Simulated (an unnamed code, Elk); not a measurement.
# Ga: levels with and without spin–orbit coupling

```
Ga
1.0
     1.45000   -4.06500    0.00000
     1.45000    4.06500    0.00000
     0.00000    0.00000    3.17000
Ga
2
Cartesian
  1.4500 -2.9837 0.7925
  1.4500 2.9837 2.3775
```

Atom numbers follow the list: Ga1, Ga2.

The cell is a measured one (Crystallography Open Database entry 9012485); the temperature and pressure of the measurement aren't taken into account, and nothing was relaxed.

Levels of theory: DFT, PBE, all-electron APW+lo, Dirac cores, scalar-relativistic bands (Elk 11.2.3 with local patches); DFT, PBE, all-electron APW+lo, Dirac cores, scalar-relativistic bands with second-variational spin-orbit coupling (Elk 11.2.3 with local patches).

Numerical set-up: a Γ-centred 12×12×10 k mesh, Fermi–Dirac smearing of 0.0816 eV, R·Kmax = 8 on the mean sphere radius, lmax = 10, no spin polarisation; the unnamed code's LAPW agrees with Elk's plain run of this crystal in finding no gap (where the two part, Elk's levels and gaps are left out).

Levels between -8 and 5 eV, each run counted from its own valence-band top where it has a gap, else its Fermi level. Scalar levels are listed once for both spins; with the coupling every spinor state is counted. Levels near the edges of the range can cross them.

Question: At A0 (0.282, 0.282, 0.500) the scalar-relativistic levels are -2.66 (×2), -1.94 (×2), 0.22 (×2). What are they with spin–orbit coupling?

Answer: -2.66 (×2), -2.66 (×2), -1.96 (×2), -1.91 (×2), 0.18 (×2), 0.25 (×2).

Wall times with 2 atoms in the input: unnamed code, 2 min on one thread (processor not recorded). The unnamed code was a development build.
